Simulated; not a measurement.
GaP: the effect of functional

The system is GaP.

```
Ga P
1.0
     1.91675    1.10664    6.34390
    -1.91675    1.10664    6.34390
     0.00000   -2.21328    6.34390
Ga P
2 2
Direct
  0.56463 0.56463 0.56463
  0.43537 0.43537 0.43537
  0.94261 0.94261 0.94261
  0.05739 0.05739 0.05739
```

Measurements of this composition are mostly on another form, of space group No. 216.

The cell isn't the ideal one: volume scaled by 0.96.

Alike in all runs:

| Item | Value |
| --- | --- |
| Program | unnamed code |
| Task | single point |
| Potentials or basis | all-electron LAPW, scalar-relativistic |
| Basis error allowed | 0.002 eV/atom |
| k mesh | 8 × 8 × 8 |
| Occupations | fermi-dirac, width 0.05 eV |
| Spin | no spin polarisation |

```csv
functional,cutoff,gap on the mesh (eV),pressure (GPa),largest force (eV/Å)
LDA,295 eV (chosen from the basis error),0.72,-2.0,0.24
PBEsol,294 eV (chosen from the basis error),0.73,0.2,0.21
r2SCAN,294 eV (chosen from the basis error),?,?,?
```

Q: What does the run with functional r2SCAN give?

A: gap on the mesh 1.07 eV; pressure 0.9 GPa; largest force 0.17 eV/Å.

A k mesh can miss the band edges.

Runs at the PBE level aren't shown here.

Wall time of the runs with 4 atoms in the input: LDA single point, 22 s; PBEsol single point, 22 s; r2SCAN single point, 25 s. They ran on 2 threads of Arm Neoverse V2. Each time covers all that its run computed. The hosts were shared, and the program was a development build.
